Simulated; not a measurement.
The cell comes from COD entry 1528540, which wasn't checked; take it as a given geometry.

BeSO₄: DFT, PBE, all-electron LAPW, scalar-relativistic.

```yaml
crystal:
  lattice:
    - [-2.245, 2.245, 3.45]
    - [2.245, -2.245, 3.45]
    - [2.245, 2.245, -3.45]
  atoms:
    - { symbol: Be, position: [0.75, 0.25, 0.5] }
    - { symbol: S, position: [0.0, 0.0, 0.0] }
    - { symbol: O, position: [0.364, 0.002, 0.106] }
    - { symbol: O, position: [0.998, 0.104, 0.362] }
    - { symbol: O, position: [0.896, 0.258, 0.894] }
    - { symbol: O, position: [0.742, 0.636, 0.638] }
kpoints:
  mp_grid: { grid: [7, 7, 8] }
  band_path:
    path:
      - [0.0, 0.0, 0.0]
      - [0.0, 0.0, 0.5]
      - [0.25, 0.25, 0.25]
      - [0.0, 0.5, 0.0]
      - [0.0, 0.0, 0.0]
      - [0.5, 0.5, -0.5]
      - [0.3558606385, 0.6441393615, -0.3558606385]
      - [-0.3558606385, 0.3558606385, 0.3558606385]
      - [0.0, 0.0, 0.0]
    npoints: 8
scf:
  occupations: { method: fermi_dirac, width: 0.03 }
hamiltonian:
  xc: pbe
  pseudopotentials: { kind: all_electron, lapw: { basis_error: 0.001 } }
output:
  forces: true
  stress: true
  eigenvalues: true
  populations: true
  dos: { projected: true, de: 0.2, e_range: [-14, 8] }
```

Output:

```
Warning: crystal.symmetry: narrowed to the stabiliser of the k-point mesh — unitary ops 4 → 1; excluded 3 operations that carry a point of the 7×7×8 mesh (shift [0, 0, 0]) off the mesh (the run samples exactly the mesh kpoints.mp_grid names, as under crystal.symmetry.detect: false, and its converged state has the mesh's symmetry, not the crystal's; ε∞, the Born charges and the force constants of a linear response (`dielectric:` by the response, `phonons.method: dfpt`) are averaged over those of the crystal's operations that the state keeps within a tolerance, where `mesh_tensors`, `unaveraged_element` or `gamma_mean_max_change_ev_ang2` stands beside them; a row that `dielectric.field_direction` solves alone is averaged likewise, with nothing beside; a Γ-centred mesh of equal divisions is mapped onto itself by every operation and keeps the whole group, as does a half-shifted one under kpoints.further_shifts: images)
Be: projections on atomic orbitals take those of the free atom 1s2 2s2, of charge +0.00 (hamiltonian.pseudopotentials.projection_atoms)
S: projections on atomic orbitals take those of the free atom 1s2 2s2 2p6 3s2 3p4, of charge +0.00 (hamiltonian.pseudopotentials.projection_atoms)
O: projections on atomic orbitals take those of the free atom 1s2 2s2 2p4, of charge +0.00 (hamiltonian.pseudopotentials.projection_atoms)
LAPW: plane waves up to 12.965 Å⁻¹, error target 1.0e-3 eV per atom; small_component_spin mean_spin; Be in spheres of 0.775 Å, 4 of its electrons in bands, Dirac shells []; O in spheres of 0.721 Å, 8 of its electrons in bands, Dirac shells []; S in spheres of 0.775 Å, 14 of its electrons in bands, Dirac shells []
Engine: dft
Pseudopotentials: kind: all_electron
Pseudopotential: Be, LAPW, valence charge 4, Koelling and Harmon's equation, gaussian nucleus
Pseudopotential: S, LAPW, valence charge 14, Koelling and Harmon's equation, gaussian nucleus
Pseudopotential: O, LAPW, valence charge 8, Koelling and Harmon's equation, gaussian nucleus
Functional definition: PBE
  parameter kappa = 0.804
  parameter beta = 0.06672455060314922
  exchange = pbe_x(kappa = kappa, mu = beta*pi^2/3)
  correlation = pbe_c(beta = beta)
Crystal: 6 atoms, lattice volume = 69.552 Å³
Basis set: ecut = 640.4505823036827 eV, 2591 PW (Γ), exchange–correlation at level 2
Bands: 31, of which v1, the nominal top of the filled ones, is band 25 counted from 1 (24 counted from 0)
Symmetry: 1 space group operations
k-points: 197 of 392 (time reversal used)
Non-local potential: Be, projectors of the file, none
Non-local potential: S, projectors of the file, none
Non-local potential: O, projectors of the file, none
Initial density: superposition of atomic densities (chi_scale 0.1, normalization cell, long waves kept (reshape's long-wave potential 0.04 eV rms))
Initial wavefunctions: plane waves of lowest kinetic energy (no species holds an atomic orbital)
Functional: x = pbe(κ = 0.804, μ = 0.2195149727645171), c = pbe(β = 0.06672455060314922)
iter 1 solved again at ethr=3.08e-2 eV; its pass at ethr=1.00e-1 eV (dr2=1.54e1 eV) is discarded
SCF iter   1: F=—  HF=-19464.523721 eV  |F-HF|=—  |Δ(HF+E_count)|=         —  Δρ=1.47e-1  dr2=1.54e1  ethr=3.08e-2  ⟨swp⟩=2.0  Hψ=43145  notcnv=0
preconditioner: auto → none  [insulator: Δε(μ)=8.631 eV  Ē_g=18.813 eV  σ=0.030 eV  W_gap=1.00  n_scr=14 (ndim 8)  ℏωp=25.2 eV  f_vac=0.191  D(μ)=0.00/eV (n_scr^D=0)  ε∞_Penn≈2.8]
SCF iter   2: F=—  HF=-19459.923482 eV  |F-HF|=—  |Δ(HF+E_count)|=    4.60e0  Δρ=5.91e-2  dr2=2.53e0  ethr=3.07e-2  ⟨swp⟩=3.2  Hψ=19730  notcnv=0
iter 3 solved again at ethr=2.98e-4 eV; its pass at ethr=5.07e-3 eV (dr2=1.49e-1 eV) is discarded
SCF iter   3: F=—  HF=-19458.852135 eV  |F-HF|=—  |Δ(HF+E_count)|=    1.07e0  Δρ=1.91e-2  dr2=1.49e-1  ethr=2.98e-4  ⟨swp⟩=2.0  Hψ=33215  notcnv=0
SCF iter   4: F=—  HF=-19458.855598 eV  |F-HF|=—  |Δ(HF+E_count)|=         —  Δρ=4.33e-3  dr2=2.21e-2  ethr=2.97e-4  ⟨swp⟩=3.0  Hψ=19613  notcnv=0
the basis was enlarged: its passes take 4.2 MiB over the memory plan, 2 of 2 planned eigensolver slots
SCF iter   5: F=—  HF=-19458.850217 eV  |F-HF|=—  |Δ(HF+E_count)|=   5.38e-3  Δρ=8.75e-4  dr2=8.26e-4  ethr=4.42e-5  ⟨swp⟩=3.0  Hψ=18654  notcnv=0
SCF iter   6: F=—  HF=-19458.850047 eV  |F-HF|=—  |Δ(HF+E_count)|=   1.70e-4  Δρ=1.82e-4  dr2=1.67e-5  ethr=1.65e-6  ⟨swp⟩=3.0  Hψ=16839  notcnv=0
SCF iter   7: F=—  HF=-19458.850060 eV  |F-HF|=—  |Δ(HF+E_count)|=   1.32e-5  Δρ=2.98e-5  dr2=6.57e-7  ethr=3.34e-8  ⟨swp⟩=3.0  Hψ=16638  notcnv=0
SCF iter   8: F=-19458.850061 eV  HF=-19458.850061 eV  |F-HF|=8.59e-9  |Δ(HF+E_count)|=   2.23e-7  Δρ=4.15e-6  dr2=9.96e-9  ethr=1.31e-9  ⟨swp⟩=3.0  Hψ=17747  notcnv=0
SCF 1 converged in 8 iterations: F = -19458.850061 eV  dr2 = 9.96e-9
NSCF: frozen V_eff on 65 k-points
SCF converged after 8 iterations
Free energy (F): -19458.850061 eV
Harris-Foulkes:  -19458.850061 eV  (|F-HF|=8.59e-9)
Internal energy: -19458.850061 eV  (E = F + TS)
E sigma→0 (E₀):  -19458.850061 eV
Fermi energy:    5.720354 eV
--- Per-component energies (eV) ---
  E_band       = -5691.980861
  E_kinetic    = 19495.173979
  E_xc         = -1714.363978
  E_electrostatic = -37239.660061  (all electrons and nuclei)
  E_smearing   = -0.000000  (= −TS)
  E_closure    = 0.000000  (closes the sum)
  E_atoms      = -19420.377169  (free atoms, spherical and without spin; not in F)
  Σ components = -19458.850061   (vs F -19458.850061, Δ=0.00e0)
  Basis errors (estimates in eV, not in F): energy 4.7e-4 per atom: plane waves 4.2e-4 (2.7e-4 summed), levels above the bands 7.3e-137, relativity 7.8e-8, radial functions 4.9e-5, core shells 1.1e-11; eigenvalues (radial functions only) 1.1e-5; not estimated: angular momenta, meshes, grids; target (lapw.basis_error) 1.0e-3; muffin-tin radii Be 0.775 Å, O 0.721 Å, S 0.775 Å
--- Forces (eV/Å), atoms counted from 1 ---
  atom   1  Be     0.00006641    -0.00003197    -0.00000684
  atom   2  S      0.00006373     0.00003316    -0.00002657
  atom   3  O     -0.37262393    -0.97396220    -1.59092005
  atom   4  O     -0.97395886     0.37267733     1.59092124
  atom   5  O      0.37257315     0.97392394    -1.59091835
  atom   6  O      0.97390954    -0.37259680     1.59093128
  max |Σ_I F_I| component: 4.35e-5 eV/Å
--- Stress (GPa, compression-positive) ---
        6.526444       0.000038      -0.000264
        0.000038       6.526293       0.000019
       -0.000264       0.000019       0.298727
  P = ⅓ Tr σ = 4.4505 GPa (44.505 kbar)
--- Band table (eV; the first three rows and the last of 197) ---
  k-point 0: bands = ["-501.7336", "-501.7335", "-501.7335", "-501.7332", "-206.1475", "-151.0192", "-151.0192", "-150.9988", "-94.4307", "-20.4756", "-16.2158", "-16.0900", "-16.0899", "-8.0669", "-4.7461", "-4.7461", "-4.2105", "-0.8582", "-0.3244", "0.6090", "0.6090", "0.7359", "1.0825", "2.0449", "2.0449", "9.1428", "10.4374", "11.3651", "11.3652", "12.5433", "16.3545"]
  k-point 1: bands = ["-501.7336", "-501.7335", "-501.7335", "-501.7332", "-206.1475", "-151.0192", "-151.0192", "-150.9988", "-94.4307", "-20.4437", "-16.2499", "-16.1540", "-16.0863", "-7.9369", "-4.8453", "-4.6436", "-4.1066", "-0.9154", "-0.2641", "0.3462", "0.5258", "0.6341", "1.2139", "2.0443", "2.0528", "9.4596", "10.5738", "11.2849", "11.4194", "12.5503", "15.8625"]
  k-point 2: bands = ["-501.7336", "-501.7335", "-501.7335", "-501.7332", "-206.1475", "-151.0192", "-151.0192", "-150.9988", "-94.4307", "-20.3635", "-16.3415", "-16.2874", "-16.0886", "-7.5990", "-5.0417", "-4.3910", "-3.9034", "-1.0511", "-0.1917", "-0.0992", "0.1645", "0.5268", "1.4706", "2.0485", "2.0631", "10.1000", "10.8051", "11.1727", "11.7228", "12.6334", "15.2068"]
  k-point 196: bands = ["-501.7336", "-501.7335", "-501.7335", "-501.7332", "-206.1475", "-151.0192", "-151.0192", "-150.9988", "-94.4307", "-20.3185", "-16.4748", "-16.2689", "-16.0988", "-7.3827", "-5.0166", "-4.3002", "-3.8736", "-0.9765", "-0.7931", "-0.1491", "0.2647", "0.5756", "1.4639", "1.9991", "2.0944", "10.2837", "10.9003", "11.3083", "11.8088", "12.7627", "14.8091"]
--- Löwdin populations: 6 sites ---
  site symbol       q [e]
     0     Be      2.4160
     1      S     13.5062
     2      O      8.8474
     3      O      8.8474
     4      O      8.8474
     5      O      8.8474
  spilling = 0.013236 (of n_electrons = 52.000000)
```

populations.tsv:

```
# site	symbol	l	j	q
# orbitals = lowdin
# n_electrons = 52.000000
# spilling = 0.013236
# projection_atom_Be: 1s2 2s2
# projection_atom_S: 1s2 2s2 2p6 3s2 3p4
# projection_atom_O: 1s2 2s2 2p4
0	Be	0_1S	-	1.990838
0	Be	0_2S	-	0.425197
1	S	0_1S	-	1.999804
1	S	0_2S	-	1.984628
1	S	0_3S	-	1.023159
1	S	1_2P	-	5.995511
1	S	1_3P	-	2.503100
2	O	0_1S	-	1.997898
2	O	0_2S	-	1.746421
2	O	1_2P	-	5.103057
3	O	0_1S	-	1.997898
3	O	0_2S	-	1.746419
3	O	1_2P	-	5.103039
4	O	0_1S	-	1.997898
4	O	0_2S	-	1.746421
4	O	1_2P	-	5.103059
5	O	0_1S	-	1.997898
5	O	0_2S	-	1.746421
5	O	1_2P	-	5.103062
```

The run behind this (6 atoms in its input) took 7.9 min of wall time on 2 threads (processor not recorded). The program was a development build.
